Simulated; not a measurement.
# Two-dimensional strain map in CaF2

These are results of DFT LDA, scalar-relativistic, plane waves, PAW, not measurements. Settings: plane waves to 420 eV, k-mesh 6×6×8 (Γ-centred), Gaussian smearing 0.05 eV. No spin polarisation. Energies are free energies at this smearing, counted from the undisturbed cell; pressure is positive in compression.

The undisturbed cell (as given, not relaxed at this level; it stands at -8.1 GPa; this form isn't the usual structure):

```xyz
3
Lattice="3.7496 0.0000 0.0000 0.0000 3.7496 0.0000 0.0000 0.0000 3.0229" Properties=species:S:1:pos:R:3 pbc="T T T"
Ca    0.0000    0.0000    1.5114
F     0.0000    1.8748    0.0000
F     1.8748    0.0000    0.0000
```

The cell is strained by p along both x and y and by q along z, fractional coordinates fixed. Points are written (p, q). At -8 GPa the given cell is far from its own equilibrium, so these figures belong to a strongly strained crystal.

Energy above the undisturbed cell in meV/atom (a dash: not computed):

| p \ q | -0.080 | -0.040 | 0.000 | 0.040 | 0.080 |
| --- | --- | --- | --- | --- | --- |
| -0.080 | 54.5 | 13.0 | ? | 45.6 | 109.0 |
| -0.040 | -12.9 | -38.1 | -28.0 | ? | 79.1 |
| 0.000 | 0.2 | -15.9 | 0.0 | ? | 109.3 |
| 0.040 | 73.9 | 61.7 | 79.1 | 121.3 | 184.7 |
| 0.080 | 193.0 | 180.8 | ? | 235.2 | 293.8 |

(1) Fill in the withheld energies.

Answers

(1) (-0.080, 0.000): 12.0; (-0.040, 0.040): 12.6; (0.000, 0.040): 43.1; (0.080, 0.000): 196.4.

Timing: 25 of the runs behind this (LDA single point; inputs of 3 atoms) took 0.76 to 4.3 s of wall time each (median 0.95 s), on one thread of Intel Xeon at 2.5 GHz (Skylake/Cascade Lake), where recorded. Launch command of the longest: `dft run input.yaml --threads 1 --pin off --max-ram 2560MiB --backend cpu --events-out ev --progress --plain --runs-dir out`. Some hosts were shared, so the times are rough. The program was a development build.
